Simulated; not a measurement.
Crystal: HfTe2.

```
CELL_PARAMETERS angstrom
3.99240 0.00000 0.00000
-1.99620 3.45752 0.00000
0.00000 0.00000 7.03236
ATOMIC_POSITIONS crystal
Hf 0.00000 0.00000 0.00000
Te 0.66667 0.33333 0.75270
Te 0.33333 0.66667 0.24730
```

The cell is a database's computed one.

- Program: an electronic-structure code
- Task: relaxation of cell and atoms
- Functional: PBEsol
- Potentials or basis: built-in PAW
- Cutoff: 420 eV (not typed: the program's choice for these potentials)
- k mesh: 8 × 8 × 4
- Occupations: fermi-dirac, width 0.05 eV
- Spin: no spin polarisation

At the start: volume 32.36 Å³/atom.

Q: Where does the relaxation end?

A: It ends after 7 steps and the volume is 28.67 Å³/atom (-11.4 %); space group P-3m1 (No. 164, to 0.05 Å).

Step by step:
```csv
step,energy change (eV),largest force (eV/Å),volume (Å³)
1,0.0000,0.0091,97.07
2,-0.0460,0.1563,85.64
3,-0.0655,0.1045,87.40
4,-0.0737,0.0217,86.55
5,-0.0741,0.0006,85.90
6,-0.0741,0.0020,86.02
7,-0.0722,0.0016,86.02
```

Final structure:
```
Hf Te
1.0
     3.88237    0.00000    0.00000
    -1.94118    3.36223    0.00000
     0.00000    0.00000    6.59009
Hf Te
1 2
Direct
  0.00000 0.00000 0.00000
  0.66667 0.33333 0.73036
  0.33333 0.66667 0.26964
```

Caveat: the plane-wave basis is chosen anew once the cell has moved, so the energies of steps on either side of that aren't comparable; this functional lacks dispersion, which binds the layers, so the pressure and a relaxed spacing across them are unreliable; the PAW data sets come from PBE, with cores solved anew for the run's functional, which leaves a small shift of forces and pressure.

Timing: the PBEsol cell relaxation behind this (3 atoms in its input) took 22 s on 2 threads of Arm Neoverse V1, with a peak memory of 0.44 GiB. Command: `dft run input.yaml --threads 2 --pin off --max-ram 5120MiB --backend cpu --events-out ev --progress --plain --runs-dir out`. The host was shared, and the program was a development build.
